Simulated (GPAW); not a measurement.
TmAu in GPAW: convergence with k mesh

The system is TmAu.

```
Au Tm
1.0
     3.51600    0.00000    0.00000
     0.00000    3.51600    0.00000
     0.00000    0.00000    3.51600
Au Tm
1 1
Cartesian
  0.0000 0.0000 0.0000
  1.7580 1.7580 1.7580
```

* Program: GPAW 26.7.0
* Task: convergence study
* Functional: PBE
* Potentials or basis: JTH PAW 2.0, PBE
* Cutoff: 800 eV
* Basis: pw
* k mesh: 2 × 2 × 2
* Occupations: fermi-dirac, width 0.05 eV
* Spin: collinear spin, ferromagnetic start
* Starting moments: [0.0, 2.0] μB

These are the settings of the first run; the series varies k mesh, with any setting tied to it.

Hardware: 1 thread of Arm Neoverse V1, on a shared host.

**Question.** The values tried are 2 × 2 × 2, 3 × 3 × 3, 4 × 4 × 4, 5 × 5 × 5, 6 × 6 × 6, 7 × 7 × 7, 8 × 8 × 8, 10 × 10 × 10, loosest first. From which on does the largest site moment stay within 0.02 μB of the tightest run that finished?

**Answer.** From 6 × 6 × 6 on.

| k mesh | energy less the tightest run, at zero smearing (meV/atom) | pressure (GPa) | largest site moment (μB) | SCF cycles | CPU time (s) | peak memory (GiB) |
| --- | --- | --- | --- | --- | --- | --- |
| 2 × 2 × 2 | -69.78 | 5.68 | 1.34 | 24 | 38 | 0.19 |
| 3 × 3 × 3 | 216.61 | 8.98 | 1.28 | 23 | 35 | 0.19 |
| 4 × 4 × 4 | -88.93 | 6.10 | 1.31 | 17 | 54 | 0.21 |
| 5 × 5 × 5 | 2.73 | 7.06 | 1.30 | 21 | 65 | 0.21 |
| 6 × 6 × 6 | 13.59 | 7.15 | 1.31 | 23 | 130 | 0.24 |
| 7 × 7 × 7 | -12.64 | 6.46 | 1.31 | 20 | 110 | 0.24 |
| 8 × 8 × 8 | -0.93 | 7.04 | 1.33 | 20 | 200 | 0.29 |
| 10 × 10 × 10 | 0.00 | 6.63 | 1.33 | 20 | 300 | 0.35 |

Against the tightest run, the energy stays within 1 meV/atom from 8 × 8 × 8 on. Not settled before the last step: the pressure (to 0.1 GPa). Meshes of other sizes hit other points, so gaps and Fermi surfaces needn't settle smoothly. The tightest run that finished is the yardstick and may itself not be fully converged.

Caveat, for the tightest run too: one-centre terms of the f shell are cut off; the magnetic or orbital state may not be the lowest; the program truncates these outside data sets; without U or exact exchange the f levels are misplaced, which can close gaps and shift moments and volumes. The run has no spin-orbit coupling, so splittings on Au, Tm are missing.
